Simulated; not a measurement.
# AlP: biaxial against axial strain, part 2 of 2

This session takes AlP and sets out to strain the cell in the xy plane and along z independently.

DFT LDA, scalar-relativistic, plane waves, PAW. The steps go on from the part before.

**15. Point p = -0.015, q = -0.030**

File input.yaml:

```yaml
crystal:
  lattice:
    - [3.8055305471, 0.0, 0.0]
    - [-1.9027652736, 3.2956861286, 0.0]
    - [0.0, 0.0, 6.1511998555]
  atoms:
    - { symbol: Al, position: [0.3333333333, 0.6666666667, 6.9e-05] }
    - { symbol: Al, position: [0.6666666667, 0.3333333333, 0.500069] }
    - { symbol: P, position: [0.3333333333, 0.6666666667, 0.374931] }
    - { symbol: P, position: [0.6666666667, 0.3333333333, 0.874931] }
basis:
  ecutwfc: 420
kpoints:
  mp_grid: { grid: [9, 9, 4] }
hamiltonian:
  xc: lda
scf:
  occupations: { method: gaussian, width: 0.05 }
output:
  forces: true
  stress: true
  eigenvalues: true
```

The program printed (excerpt; [...] marks lines left out):

```text
[...]
SCF converged after 6 iterations
Free energy (F): -2480.027276 eV
[...]
E sigma→0 (E₀):  -2480.027276 eV
Fermi energy:    6.355906 eV
[...]
--- Forces (eV/Å), atoms counted from 1 ---
  atom   1  Al    -0.00000000    -0.00000000    -0.18167318
  atom   2  Al     0.00000000     0.00000000    -0.18167318
  atom   3  P     -0.00000000    -0.00000000     0.18168566
  atom   4  P      0.00000000     0.00000000     0.18168566
[...]
--- Stress (GPa, compression-positive) ---
        2.708890       0.000000       0.000000
        0.000000       2.708890       0.000000
        0.000000       0.000000       6.110282
  P = ⅓ Tr σ = 3.8427 GPa (38.427 kbar)
--- Band table (eV; the first three rows and the last of 36) ---
  k-point 0: bands = ["-6.4451", "-4.5420", "-0.4386", "4.4481", "4.4481", "5.4197", "5.4866", "5.4866", "7.8131", "9.1380", "9.6352", "9.6352"]
[...]
```

It took 3.7 s on 1 thread of an x86-64 CPU, shared host; peak memory 0.39 GiB.

**16. p = -0.015, q = 0.000**

input.yaml: that of step 15 with these lines changed.

```diff
@@ -4,3 +4,3 @@
     - [-1.9027652736, 3.2956861286, 0.0]
-    - [0.0, 0.0, 6.1511998555]
+    - [0.0, 0.0, 6.34144315]
   atoms:
```

The program printed (excerpt; [...] marks lines left out):

```text
[...]
SCF converged after 6 iterations
Free energy (F): -2480.062691 eV
[...]
E sigma→0 (E₀):  -2480.062691 eV
Fermi energy:    6.139665 eV
[...]
--- Forces (eV/Å), atoms counted from 1 ---
  atom   1  Al     0.00000000     0.00000000     0.15166450
  atom   2  Al    -0.00000000    -0.00000000     0.15166450
  atom   3  P     -0.00000000     0.00000000    -0.15165247
  atom   4  P      0.00000000    -0.00000000    -0.15165247
[...]
--- Stress (GPa, compression-positive) ---
        1.729456      -0.000000      -0.000000
        0.000000       1.729456       0.000000
       -0.000000       0.000000      -1.038350
  P = ⅓ Tr σ = 0.8069 GPa (8.069 kbar)
--- Band table (eV; the first three rows and the last of 36) ---
  k-point 0: bands = ["-6.5652", "-4.8788", "-0.6073", "4.3049", "4.3049", "5.0328", "5.2093", "5.2093", "7.6958", "8.4192", "9.4410", "9.4410"]
[...]
```

Wall time 3.2 s (1 thread of an x86-64 CPU, shared host); peak memory 0.38 GiB.

**17. Point p = -0.015, q = 0.030**

input.yaml: that of step 16 with these lines changed.

```diff
@@ -4,3 +4,3 @@
     - [-1.9027652736, 3.2956861286, 0.0]
-    - [0.0, 0.0, 6.34144315]
+    - [0.0, 0.0, 6.5316864445]
   atoms:
```

The program printed (excerpt; [...] marks lines left out):

```text
[...]
SCF converged after 6 iterations
Free energy (F): -2480.004770 eV
[...]
E sigma→0 (E₀):  -2480.004770 eV
Fermi energy:    5.935041 eV
[...]
--- Forces (eV/Å), atoms counted from 1 ---
  atom   1  Al     0.00000000    -0.00000000     0.33501479
  atom   2  Al    -0.00000000     0.00000000     0.33501479
  atom   3  P      0.00000000    -0.00000000    -0.33504062
  atom   4  P      0.00000000     0.00000000    -0.33504062
[...]
--- Stress (GPa, compression-positive) ---
        0.851341       0.000000      -0.000000
        0.000000       0.851341       0.000000
       -0.000000       0.000000      -6.488179
  P = ⅓ Tr σ = -1.5952 GPa (-15.952 kbar)
--- Band table (eV; the first three rows and the last of 36) ---
  k-point 0: bands = ["-6.6833", "-5.1914", "-0.7596", "4.1650", "4.1650", "4.6592", "4.9512", "4.9512", "7.5792", "7.6639", "9.2598", "9.2598"]
[...]
```

Run time: 4.3 s. Hardware: 1 thread of an x86-64 CPU, shared host; peak memory 0.39 GiB.

**18. Point p = 0.000, q = -0.015**

input.yaml: that of step 17 with these lines changed.

```diff
@@ -2,5 +2,5 @@
   lattice:
-    - [3.8055305471, 0.0, 0.0]
-    - [-1.9027652736, 3.2956861286, 0.0]
-    - [0.0, 0.0, 6.5316864445]
+    - [3.8634827889, 0.0, 0.0]
+    - [-1.9317413945, 3.3458742423, 0.0]
+    - [0.0, 0.0, 6.2463215028]
   atoms:
```

The program printed (excerpt; [...] marks lines left out):

```text
Warning: RAYON_NUM_THREADS=1 ignored (pool sized by the plan → 1); use --threads N
[...]
Pseudopotentials: kind: paw
Pseudopotential: Al, paw, valence charge 3, recommended cutoff 420 eV (normal), Al.paw
Pseudopotential: P, paw, valence charge 5, recommended cutoff 420 eV (normal), P.paw
Functional definition: SPW92
[...]
Crystal: 4 atoms, lattice volume = 80.744 Å³
Basis set: ecut = 420 eV, 1557 PW (Γ)
Bands: 12, of which v1, the nominal top of the filled ones, is band 8 counted from 1 (7 counted from 0)
Symmetry: 12 space group operations
Space group: P63mc (ITA 186), of the structure as read, at distance tolerance 4.3e-5 Å
k-points: 36 of 324 (time reversal used)
[...]
SCF iter   1: F=—  HF=-2480.066919 eV  |F-HF|=—  |Δ(HF+E_count)|=         —  Δρ=4.14e-3  dr2=1.37e-2  ethr=1.77e-3  ⟨swp⟩=7.4  Hψ=3490  notcnv=0
[...]
SCF iter   6: F=-2480.062607 eV  HF=-2480.062607 eV  |F-HF|=4.00e-10  |Δ(HF+E_count)|=  4.38e-10  Δρ=1.44e-6  dr2=1.22e-9  ethr=1.69e-10  ⟨swp⟩=3.9  Hψ=2348  notcnv=0
[...]
SCF converged after 6 iterations
Free energy (F): -2480.062607 eV
[...]
E sigma→0 (E₀):  -2480.062607 eV
Fermi energy:    5.922540 eV
[...]
--- Forces (eV/Å), atoms counted from 1 ---
  atom   1  Al     0.00000000     0.00000000    -0.15170245
  atom   2  Al    -0.00000000    -0.00000000    -0.15170245
  atom   3  P      0.00000000    -0.00000000     0.15171107
  atom   4  P     -0.00000000     0.00000000     0.15171107
[...]
--- Stress (GPa, compression-positive) ---
       -1.519854       0.000000      -0.000000
        0.000000      -1.519854      -0.000000
       -0.000000      -0.000000       1.392499
  P = ⅓ Tr σ = -0.5491 GPa (-5.491 kbar)
--- Band table (eV; the first three rows and the last of 36) ---
  k-point 0: bands = ["-6.6257", "-4.8434", "-0.6806", "4.0356", "4.0356", "4.9639", "5.0313", "5.0313", "7.2154", "8.2838", "9.1413", "9.1413"]
[...]
```

Run time: 3.7 s. Hardware: 1 thread of an x86-64 CPU, shared host; peak memory 0.39 GiB.

**19. Point p = 0.000, q = 0.015**

input.yaml: that of step 18 with these lines changed.

```diff
@@ -4,3 +4,3 @@
     - [-1.9317413945, 3.3458742423, 0.0]
-    - [0.0, 0.0, 6.2463215028]
+    - [0.0, 0.0, 6.4365647972]
   atoms:
```

The program printed (excerpt; [...] marks lines left out):

```text
[...]
SCF converged after 6 iterations
Free energy (F): -2480.035701 eV
[...]
E sigma→0 (E₀):  -2480.035701 eV
Fermi energy:    5.715773 eV
[...]
--- Forces (eV/Å), atoms counted from 1 ---
  atom   1  Al     0.00000000    -0.00000000     0.11061786
  atom   2  Al    -0.00000000     0.00000000     0.11061786
  atom   3  P      0.00000000    -0.00000000    -0.11060682
  atom   4  P     -0.00000000     0.00000000    -0.11060682
[...]
--- Stress (GPa, compression-positive) ---
       -2.233190       0.000000       0.000000
        0.000000      -2.233190       0.000000
        0.000000       0.000000      -4.625719
  P = ⅓ Tr σ = -3.0307 GPa (-30.307 kbar)
--- Band table (eV; the first three rows and the last of 36) ---
  k-point 0: bands = ["-6.7398", "-5.1604", "-0.8370", "3.8990", "3.8990", "4.6039", "4.7670", "4.7670", "7.1012", "7.6275", "8.9569", "8.9569"]
[...]
```

Wall time 3.3 s (1 thread of an x86-64 CPU, shared host); peak memory 0.39 GiB.

**20. Point p = 0.015, q = -0.030**

input.yaml: that of step 19 with these lines changed.

```diff
@@ -2,5 +2,5 @@
   lattice:
-    - [3.8634827889, 0.0, 0.0]
-    - [-1.9317413945, 3.3458742423, 0.0]
-    - [0.0, 0.0, 6.4365647972]
+    - [3.9214350308, 0.0, 0.0]
+    - [-1.9607175154, 3.3960623559, 0.0]
+    - [0.0, 0.0, 6.1511998555]
   atoms:
```

The program printed (excerpt; [...] marks lines left out):

```text
[...]
SCF converged after 6 iterations
Free energy (F): -2479.995987 eV
[...]
E sigma→0 (E₀):  -2479.995987 eV
Fermi energy:    5.722498 eV
[...]
--- Forces (eV/Å), atoms counted from 1 ---
  atom   1  Al    -0.00000000     0.00000000    -0.47517568
  atom   2  Al     0.00000000    -0.00000000    -0.47517568
  atom   3  P     -0.00000000     0.00000000     0.47517861
  atom   4  P      0.00000000     0.00000000     0.47517861
[...]
--- Stress (GPa, compression-positive) ---
       -4.391615       0.000000      -0.000000
        0.000000      -4.391615       0.000000
        0.000000      -0.000000       4.162850
  P = ⅓ Tr σ = -1.5401 GPa (-15.401 kbar)
--- Band table (eV; the first three rows and the last of 36) ---
  k-point 0: bands = ["-6.6872", "-4.8084", "-0.7484", "3.7798", "3.7798", "4.8714", "4.8714", "4.8792", "6.7575", "8.0319", "8.8593", "8.8593"]
[...]
```

It took 3.7 s on 1 thread of an x86-64 CPU, shared host; peak memory 0.39 GiB.

**21. At p = 0.015, q = 0.000**

input.yaml: that of step 20 with these lines changed.

```diff
@@ -4,3 +4,3 @@
     - [-1.9607175154, 3.3960623559, 0.0]
-    - [0.0, 0.0, 6.1511998555]
+    - [0.0, 0.0, 6.34144315]
   atoms:
```

The program printed (excerpt; [...] marks lines left out):

```text
Warning: RAYON_NUM_THREADS=1 ignored (pool sized by the plan → 1); use --threads N
[...]
Pseudopotentials: kind: paw
Pseudopotential: Al, paw, valence charge 3, recommended cutoff 420 eV (normal), Al.paw
Pseudopotential: P, paw, valence charge 5, recommended cutoff 420 eV (normal), P.paw
Functional definition: SPW92
[...]
Crystal: 4 atoms, lattice volume = 84.452 Å³
Basis set: ecut = 420 eV, 1689 PW (Γ)
Bands: 12, of which v1, the nominal top of the filled ones, is band 8 counted from 1 (7 counted from 0)
Symmetry: 12 space group operations
Space group: P63mc (ITA 186), of the structure as read, at distance tolerance 4.4e-5 Å
k-points: 36 of 324 (time reversal used)
[...]
SCF iter   1: F=—  HF=-2480.011583 eV  |F-HF|=—  |Δ(HF+E_count)|=         —  Δρ=4.17e-3  dr2=1.53e-2  ethr=1.77e-3  ⟨swp⟩=7.3  Hψ=3500  notcnv=0
[...]
SCF iter   6: F=-2480.006997 eV  HF=-2480.006997 eV  |F-HF|=8.05e-11  |Δ(HF+E_count)|=   2.23e-9  Δρ=1.65e-6  dr2=1.21e-9  ethr=2.45e-10  ⟨swp⟩=4.0  Hψ=2373  notcnv=0
[...]
SCF converged after 6 iterations
Free energy (F): -2480.006997 eV
[...]
E sigma→0 (E₀):  -2480.006997 eV
Fermi energy:    5.510311 eV
[...]
--- Forces (eV/Å), atoms counted from 1 ---
  atom   1  Al     0.00000000    -0.00000000    -0.12586264
  atom   2  Al     0.00000000     0.00000000    -0.12586264
  atom   3  P     -0.00000000    -0.00000000     0.12586715
  atom   4  P      0.00000000     0.00000000     0.12586715
[...]
--- Stress (GPa, compression-positive) ---
       -4.962693       0.000000      -0.000000
        0.000000      -4.962693       0.000000
        0.000000       0.000000      -2.475001
  P = ⅓ Tr σ = -4.1335 GPa (-41.335 kbar)
--- Band table (eV; the first three rows and the last of 36) ---
  k-point 0: bands = ["-6.7973", "-5.1290", "-0.9103", "3.6470", "3.6470", "4.5338", "4.6012", "4.6012", "6.6456", "7.4668", "8.6707", "8.6707"]
[...]
```

Run time: 4.5 s. Hardware: 1 thread of an x86-64 CPU, shared host; peak memory 0.39 GiB.

**22. At p = 0.015, q = 0.030**

input.yaml: that of step 21 with these lines changed.

```diff
@@ -4,3 +4,3 @@
     - [-1.9607175154, 3.3960623559, 0.0]
-    - [0.0, 0.0, 6.34144315]
+    - [0.0, 0.0, 6.5316864445]
   atoms:
```

The program printed (excerpt; [...] marks lines left out):

```text
Warning: RAYON_NUM_THREADS=1 ignored (pool sized by the plan → 1); use --threads N
[...]
Pseudopotentials: kind: paw
Pseudopotential: Al, paw, valence charge 3, recommended cutoff 420 eV (normal), Al.paw
Pseudopotential: P, paw, valence charge 5, recommended cutoff 420 eV (normal), P.paw
Functional definition: SPW92
[...]
Crystal: 4 atoms, lattice volume = 86.985 Å³
Basis set: ecut = 420 eV, 1713 PW (Γ)
Bands: 12, of which v1, the nominal top of the filled ones, is band 8 counted from 1 (7 counted from 0)
Symmetry: 12 space group operations
Space group: P63mc (ITA 186), of the structure as read, at distance tolerance 4.4e-5 Å
k-points: 36 of 324 (time reversal used)
[...]
SCF iter   1: F=—  HF=-2479.931007 eV  |F-HF|=—  |Δ(HF+E_count)|=         —  Δρ=4.23e-3  dr2=1.70e-2  ethr=1.77e-3  ⟨swp⟩=7.4  Hψ=3495  notcnv=0
[...]
SCF iter   6: F=-2479.926117 eV  HF=-2479.926117 eV  |F-HF|=4.11e-10  |Δ(HF+E_count)|=   6.63e-9  Δρ=8.65e-7  dr2=7.35e-10  ethr=2.53e-10  ⟨swp⟩=4.1  Hψ=2397  notcnv=0
[...]
SCF converged after 6 iterations
Free energy (F): -2479.926117 eV
[...]
E sigma→0 (E₀):  -2479.926117 eV
Fermi energy:    5.312355 eV
[...]
--- Forces (eV/Å), atoms counted from 1 ---
  atom   1  Al     0.00000000    -0.00000000     0.07462367
  atom   2  Al     0.00000000    -0.00000000     0.07462367
  atom   3  P      0.00000000     0.00000000    -0.07461532
  atom   4  P     -0.00000000     0.00000000    -0.07461532
[...]
--- Stress (GPa, compression-positive) ---
       -5.453134       0.000000       0.000000
        0.000000      -5.453134       0.000000
        0.000000       0.000000      -7.518132
  P = ⅓ Tr σ = -6.1415 GPa (-61.415 kbar)
--- Band table (eV; the first three rows and the last of 36) ---
  k-point 0: bands = ["-6.9060", "-5.4276", "-1.0555", "3.5167", "3.5167", "4.1988", "4.3492", "4.3492", "6.5338", "6.8609", "8.4953", "8.4953"]
[...]
```

It took 3.4 s on 1 thread of an x86-64 CPU, shared host; peak memory 0.4 GiB.

**23. p = 0.030, q = -0.015**

input.yaml: that of step 22 with these lines changed.

```diff
@@ -2,5 +2,5 @@
   lattice:
-    - [3.9214350308, 0.0, 0.0]
-    - [-1.9607175154, 3.3960623559, 0.0]
-    - [0.0, 0.0, 6.5316864445]
+    - [3.9793872726, 0.0, 0.0]
+    - [-1.9896936363, 3.4462504695, 0.0]
+    - [0.0, 0.0, 6.2463215028]
   atoms:
```

The program printed (excerpt; [...] marks lines left out):

```text
[...]
SCF converged after 6 iterations
Free energy (F): -2479.920805 eV
[...]
E sigma→0 (E₀):  -2479.920805 eV
Fermi energy:    5.317679 eV
[...]
--- Forces (eV/Å), atoms counted from 1 ---
  atom   1  Al    -0.00000000    -0.00000000    -0.38138386
  atom   2  Al    -0.00000000     0.00000000    -0.38138386
  atom   3  P      0.00000000    -0.00000000     0.38138303
  atom   4  P      0.00000000     0.00000000     0.38138303
[...]
--- Stress (GPa, compression-positive) ---
       -7.362707       0.000000      -0.000000
        0.000000      -7.362707       0.000000
       -0.000000       0.000000      -0.035190
  P = ⅓ Tr σ = -4.9202 GPa (-49.202 kbar)
--- Band table (eV; the first three rows and the last of 36) ---
  k-point 0: bands = ["-6.8558", "-5.0984", "-0.9790", "3.4075", "3.4075", "4.4489", "4.4527", "4.4527", "6.2119", "7.2255", "8.4015", "8.4015"]
[...]
```

It took 5 s on 1 thread of an x86-64 CPU, shared host; peak memory 0.39 GiB.

**24. At p = 0.030, q = 0.015**

input.yaml: that of step 23 with these lines changed.

```diff
@@ -4,3 +4,3 @@
     - [-1.9896936363, 3.4462504695, 0.0]
-    - [0.0, 0.0, 6.2463215028]
+    - [0.0, 0.0, 6.4365647972]
   atoms:
```

The program printed (excerpt; [...] marks lines left out):

```text
Warning: RAYON_NUM_THREADS=1 ignored (pool sized by the plan → 1); use --threads N
[...]
Pseudopotentials: kind: paw
Pseudopotential: Al, paw, valence charge 3, recommended cutoff 420 eV (normal), Al.paw
Pseudopotential: P, paw, valence charge 5, recommended cutoff 420 eV (normal), P.paw
Functional definition: SPW92
[...]
Crystal: 4 atoms, lattice volume = 88.271 Å³
Basis set: ecut = 420 eV, 1761 PW (Γ)
Bands: 12, of which v1, the nominal top of the filled ones, is band 8 counted from 1 (7 counted from 0)
Symmetry: 12 space group operations
Space group: P63mc (ITA 186), of the structure as read, at distance tolerance 4.5e-5 Å
k-points: 36 of 324 (time reversal used)
[...]
SCF iter   1: F=—  HF=-2479.877635 eV  |F-HF|=—  |Δ(HF+E_count)|=         —  Δρ=4.18e-3  dr2=1.69e-2  ethr=1.77e-3  ⟨swp⟩=7.3  Hψ=3468  notcnv=0
[...]
SCF iter   6: F=-2479.872715 eV  HF=-2479.872715 eV  |F-HF|=1.32e-11  |Δ(HF+E_count)|=   1.98e-9  Δρ=1.48e-6  dr2=1.01e-9  ethr=3.36e-10  ⟨swp⟩=4.4  Hψ=2494  notcnv=0
[...]
SCF converged after 6 iterations
Free energy (F): -2479.872715 eV
[...]
E sigma→0 (E₀):  -2479.872715 eV
Fermi energy:    5.117814 eV
[...]
--- Forces (eV/Å), atoms counted from 1 ---
  atom   1  Al    -0.00000000    -0.00000000    -0.10361988
  atom   2  Al     0.00000000     0.00000000    -0.10361988
  atom   3  P      0.00000000    -0.00000000     0.10362172
  atom   4  P     -0.00000000     0.00000000     0.10362172
[...]
--- Stress (GPa, compression-positive) ---
       -7.735007       0.000000      -0.000000
        0.000000      -7.735007      -0.000000
        0.000000      -0.000000      -5.614612
  P = ⅓ Tr σ = -7.0282 GPa (-70.282 kbar)
--- Band table (eV; the first three rows and the last of 36) ---
  k-point 0: bands = ["-6.9606", "-5.4003", "-1.1291", "3.2807", "3.2807", "4.1278", "4.1950", "4.1950", "6.1021", "6.6873", "8.2223", "8.2223"]
[...]
```

It took 3.6 s on 1 thread of an x86-64 CPU, shared host; peak memory 0.4 GiB.

**25. Point p = -0.015, q = -0.015**

input.yaml: that of step 24 with these lines changed.

```diff
@@ -2,5 +2,5 @@
   lattice:
-    - [3.9793872726, 0.0, 0.0]
-    - [-1.9896936363, 3.4462504695, 0.0]
-    - [0.0, 0.0, 6.4365647972]
+    - [3.8055305471, 0.0, 0.0]
+    - [-1.9027652736, 3.2956861286, 0.0]
+    - [0.0, 0.0, 6.2463215028]
   atoms:
```

The program printed (excerpt; [...] marks lines left out):

```text
[...]
SCF converged after 6 iterations
Free energy (F): -2480.058276 eV
[...]
E sigma→0 (E₀):  -2480.058276 eV
Fermi energy:    6.246272 eV
[...]
--- Forces (eV/Å), atoms counted from 1 ---
  atom   1  Al    -0.00000000     0.00000000     0.00614505
  atom   2  Al    -0.00000000    -0.00000000     0.00614505
  atom   3  P     -0.00000000     0.00000000    -0.00613306
  atom   4  P      0.00000000     0.00000000    -0.00613306
[...]
--- Stress (GPa, compression-positive) ---
        2.205820       0.000000      -0.000000
        0.000000       2.205820       0.000000
       -0.000000       0.000000       2.298738
  P = ⅓ Tr σ = 2.2368 GPa (22.368 kbar)
--- Band table (eV; the first three rows and the last of 36) ---
  k-point 0: bands = ["-6.5054", "-4.7135", "-0.5253", "4.3762", "4.3762", "5.2245", "5.3455", "5.3455", "7.7543", "8.7881", "9.5363", "9.5363"]
[...]
```

It took 3.9 s on 1 thread of an x86-64 CPU, shared host; peak memory 0.39 GiB.

**26. At p = -0.015, q = 0.015**

input.yaml: that of step 25 with these lines changed.

```diff
@@ -4,3 +4,3 @@
     - [-1.9027652736, 3.2956861286, 0.0]
-    - [0.0, 0.0, 6.2463215028]
+    - [0.0, 0.0, 6.4365647972]
   atoms:
```

The program printed (excerpt; [...] marks lines left out):

```text
[...]
SCF converged after 6 iterations
Free energy (F): -2480.043859 eV
[...]
E sigma→0 (E₀):  -2480.043859 eV
Fermi energy:    6.035959 eV
[...]
--- Forces (eV/Å), atoms counted from 1 ---
  atom   1  Al    -0.00000000    -0.00000000     0.25986693
  atom   2  Al     0.00000000     0.00000000     0.25986693
  atom   3  P     -0.00000000    -0.00000000    -0.25986460
  atom   4  P      0.00000000     0.00000000    -0.25986460
[...]
--- Stress (GPa, compression-positive) ---
        1.278335       0.000000       0.000000
       -0.000000       1.278335       0.000000
        0.000000       0.000000      -3.951462
  P = ⅓ Tr σ = -0.4649 GPa (-4.649 kbar)
--- Band table (eV; the first three rows and the last of 36) ---
  k-point 0: bands = ["-6.6245", "-5.0380", "-0.6853", "4.2345", "4.2345", "4.8444", "5.0779", "5.0779", "7.6374", "8.0416", "9.3490", "9.3490"]
[...]
```

It took 3.7 s on 1 thread of an x86-64 CPU, shared host; peak memory 0.39 GiB.

**27. The scan collected**

Energy above the undisturbed cell in meV/atom; points alike by symmetry are filled in, and a dash was not computed:

```csv
p \ q,-0.030,-0.015,0.000,0.015,0.030
-0.030,26.1,16.6,13.7,16.7,24.8
-0.015,8.4,0.6,-0.5,4.2,14.0
0.000,5.6,-0.5,0.0,6.2,17.5
0.015,16.2,–,13.4,–,33.6
0.030,38.3,35.0,38.1,47.0,60.8
```

Pressure in GPa:

| p \ q | -0.030 | -0.015 | 0.000 | 0.015 | 0.030 |
| --- | --- | --- | --- | --- | --- |
| -0.030 | 7.2 | 5.5 | 3.9 | 2.5 | 1.3 |
| -0.015 | 3.8 | 2.2 | 0.8 | -0.5 | -1.6 |
| 0.000 | 0.9 | -0.5 | -1.9 | -3.0 | -4.1 |
| 0.015 | -1.5 | – | -4.1 | – | -6.1 |
| 0.030 | -3.6 | -4.9 | -6.0 | -7.0 | -7.9 |

Gap on the mesh in eV:

```
 p \ q  -0.030  -0.015  0.000  0.015  0.030
-0.030    1.75    1.82   1.88   1.89   1.91
-0.015    1.74    1.80   1.86   1.92   1.97
 0.000    1.72    1.78   1.84   1.90   1.95
 0.015    1.69       –   1.82      –   1.93
 0.030    1.64    1.73   1.79   1.85   1.90
```

**28. What came out**

This closing draws on all 2 parts.

| quantity | value |
| --- | --- |
| highest point | 60.8 meV/atom at (p, q) = (0.030, 0.030) |
| lowest point away from the origin | -0.5 meV/atom at (-0.015, 0.000) |

In words: Of the points run, the lowest is (-0.015, 0.000), 0.5 meV/atom below the undisturbed cell, which was taken as given and not relaxed at this level. At |p| = |q| = 0.030, points where p and q have the same sign cost 43.5 meV/atom on average, those of opposite sign 31.5: stretching in the plane is cheaper with a contraction along z. The gap on the mesh runs from 1.64 to 1.97 eV over the map.
